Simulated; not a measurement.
## BaO (Fm-3m), kick along a soft mode, then relaxed

Level of theory: DFT PBE, scalar-relativistic, plane waves, PAW. Cutoff 420 eV, Γ-centred 12×12×8 k-points, Gaussian smearing of 0.05 eV. No spin polarisation. Energies are free energies at this smearing, counted from the undisturbed cell; pressure is positive in compression.

Zero of the scan (relaxed at this level):

```
Ba O
1.0
     0.00000   -2.78666   -2.78666
    -2.78666    0.00000   -2.78666
     2.78666    2.78666   -5.57333
Ba O
2 2
Direct
  0.00000 0.00000 0.00000
  0.50000 0.50000 0.50000
  0.75000 0.75000 0.75000
  0.25000 0.25000 0.25000
```

The atoms are moved along a zone-centre mode of 55 cm⁻¹ (Å):

| atom | ux | uy | uz |
| --- | --- | --- | --- |
| Ba1 | -0.061 | 0.122 | 0.061 |
| Ba2 | 0.061 | -0.122 | -0.061 |
| O3 | 0.000 | 0.000 | 0.000 |
| O4 | 0.000 | 0.000 | 0.000 |

Cell and atoms are then relaxed.

Q: Does the relaxation return to the undisturbed structure?

A: Yes (up to a choice of domain or origin): same space group and volume, and an energy 0.0 meV/atom from it. The final space group reads Fm-3m (tolerance 0.01 Å) and the volume changes by 0.01 %.

Final structure:

```xyz
4
Lattice="0.0002 -2.7866 -2.7866 -2.7864 0.0000 -2.7864 2.7876 2.7872 -5.5740" Properties=species:S:1:pos:R:3 pbc="T T T"
Ba   -2.7859   -0.0008   -2.7868
Ba    0.0003    0.0011   -5.5730
O     0.0011    0.0004   -8.3602
O     0.0004    0.0001   -2.7867
```

The relaxation, step by step (energy from the first step; small jumps at an unchanged geometry come where the plane waves are selected anew for the new cell):

| step | ΔE (meV/atom) | largest force component (eV/Å) | pressure (GPa) |
| --- | --- | --- | --- |
| 1 | 0.0 | 0.194 | 0.35 |
| 2 | -8.0 | 0.042 | 0.21 |
| 3 | -8.5 | 0.034 | 0.11 |
| 4 | -8.7 | 0.001 | 0.00 |
| 5 | -8.7 | 0.001 | 0.01 |

Cost: 1 run of about 3.4 core-minutes, on Intel Xeon Platinum 8488C (Sapphire Rapids) (shared hosts).